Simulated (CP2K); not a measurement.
Here is a CP2K 2026.2 calculation.

File tati_vcrelax.inp:

```
&GLOBAL
  PROJECT tati_vcrelax
  RUN_TYPE CELL_OPT
  PRINT_LEVEL LOW
&END GLOBAL
&FORCE_EVAL
  METHOD QS
  STRESS_TENSOR ANALYTICAL
  &DFT
    BASIS_SET_FILE_NAME BASIS_MOLOPT_UZH
    POTENTIAL_FILE_NAME POTENTIAL_UZH
    &MGRID
      CUTOFF 450
      REL_CUTOFF 60
      NGRIDS 4
    &END MGRID
    &QS
      METHOD GPW
      EPS_DEFAULT 1.0E-9
      EXTRAPOLATION USE_PREV_P
    &END QS
    &KPOINTS
      SCHEME MONKHORST-PACK 8 8 5
      GAMMA_CENTERED T
    &END KPOINTS
    &SCF
      SCF_GUESS ATOMIC
      EPS_SCF 1.0E-6
      MAX_SCF 100
      ADDED_MOS 16
      CHOLESKY OFF
      EPS_EIGVAL 1.0E-7
      &DIAGONALIZATION ON
        ALGORITHM STANDARD
      &END DIAGONALIZATION
      &MIXING ON
        METHOD BROYDEN_MIXING
        ALPHA 0.4
        BETA 1.5
        NBUFFER 8
      &END MIXING
      &SMEAR ON
        METHOD FERMI_DIRAC
        ELECTRONIC_TEMPERATURE 580.23
      &END SMEAR
    &END SCF
    &XC
      &XC_FUNCTIONAL
        &GGA_X_PBE_SOL
        &END GGA_X_PBE_SOL
        &GGA_C_PBE_SOL
        &END GGA_C_PBE_SOL
      &END XC_FUNCTIONAL
    &END XC
    &PRINT
      &KPOINTS ON
      &END KPOINTS
      &MULLIKEN ON
        &EACH
          CELL_OPT 0
        &END EACH
        ADD_LAST NUMERIC
      &END MULLIKEN
      &MO ON
        ENERGIES T
        OCCUPATION_NUMBERS T
        &EACH
          QS_SCF 0
          CELL_OPT 0
        &END EACH
        ADD_LAST NUMERIC
      &END MO
    &END PRINT
  &END DFT
  &SUBSYS
    &CELL
      ABC 2.8186442569 2.8186442569 4.6841286900
      ALPHA_BETA_GAMMA 90.0000000000 90.0000000000 109.1956046444
      PERIODIC XYZ
    &END CELL
    &COORD
      Ta  0.0000000000 0.0000000000 0.0000000000
      Ti  0.9459451875 1.3309660673 2.3420643450
    &END COORD
    &KIND Ta
      BASIS_SET TZVP-MOLOPT-PBE-GTH-q13
      POTENTIAL GTH-PBE-q13
    &END KIND
    &KIND Ti
      BASIS_SET TZVP-MOLOPT-PBE-GTH-q12
      POTENTIAL GTH-PBE-q12
    &END KIND
    &PRINT
      &ATOMIC_COORDINATES ON
      &END ATOMIC_COORDINATES
      &CELL ON
      &END CELL
    &END PRINT
  &END SUBSYS
  &PRINT
    &FORCES ON
    &END FORCES
    &STRESS_TENSOR ON
    &END STRESS_TENSOR
  &END PRINT
&END FORCE_EVAL
&MOTION
  &CELL_OPT
    OPTIMIZER BFGS
    MAX_ITER 40
    MAX_FORCE [eV*angstrom^-1] 0.03
    RMS_FORCE [eV*angstrom^-1] 0.03
    MAX_DR 1.0E-2
    RMS_DR 1.0E-2
    EXTERNAL_PRESSURE [bar] 50000.0
    PRESSURE_TOLERANCE [bar] 300
    KEEP_SPACE_GROUP T
  &END CELL_OPT
  &PRINT
    &TRAJECTORY ON
    &END TRAJECTORY
    &CELL ON
    &END CELL
    &FORCES ON
    &END FORCES
    &STRESS ON
    &END STRESS
    &RESTART OFF
    &END RESTART
    &RESTART_HISTORY OFF
    &END RESTART_HISTORY
  &END PRINT
&END MOTION
```

Potentials or basis: POTENTIAL_UZH Ta GTH-PBE-q13, Ti GTH-PBE-q12; TZVP-MOLOPT-PBE-GTH basis.

Run with:

```sh
$ OMP_NUM_THREADS=1 cp2k.psmp -i tati_vcrelax.inp -o tati_vcrelax.out
```

Question: What does it give for the band gap on the k mesh?

Answer: None (metal or under the smearing width).

Question: Estimate the Mulliken charges.

Answer: Ta -0.22; Ti +0.22 e.

Stress tensor (GPa, compression positive):
```
4.95 0.17 0.00
0.17 5.06 0.00
0.00 0.00 4.93
```

Caveat: the potentials were made for another functional, which shifts forces and pressure; the basis of atomic orbitals isn't converged, which shifts pressures, moduli and gaps. The run has no spin-orbit coupling, so splittings on Ta are missing.

Timing: the PBEsol cell relaxation behind this (2 atoms in its input) needed 26 min on one thread of Intel Xeon Platinum 8259CL (Skylake/Cascade Lake). The host was shared with other jobs.
